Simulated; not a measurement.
A plane-wave DFT run (scalar-relativistic PAW potentials unless the input names others): input and command.

```yaml
crystal:
  lattice:
    - [5.0587768011, 0.0, 0.0]
    - [-2.5293884005, 4.3810292218, 0.0]
    - [0.0, 0.0, 16.409640227]
  atoms:
    - { symbol: Rb, position: [0.0, 0.0, 0.0] }
    - { symbol: Rb, position: [0.3333333333, 0.6666666667, 0.25] }
    - { symbol: Rb, position: [0.0, 0.0, 0.5] }
    - { symbol: Rb, position: [0.6666666667, 0.3333333333, 0.75] }
basis:
  ecutwfc: 420
kpoints:
  mp_grid: { grid: [12, 12, 4] }
hamiltonian:
  xc: pbe
scf:
  max_iter: 80
output:
  forces: true
  eigenvalues: true
  stress: true
```

```bash
dft run input.yaml --threads 1 --pin off --max-ram 2560MiB --backend cpu --events-out ev --progress --plain --runs-dir out
```

Question: What will the program do with this input?

Answer: The program refuses it, because of no occupation method (scf.occupations: {"method": "gaussian", "width": 0.1} → not typed). With the sound run's settings it is accepted.

Abridged log:
```
Error: YAML parse error: `scf.occupations.method` is required: fixed only where the cell keeps a band gap throughout the run, explicit beside scf.occupations.values (under evaluate: without them), else a smearing such as fermi_dirac (scf.occupations.width is optional; its entry in the input reference gives the default)
```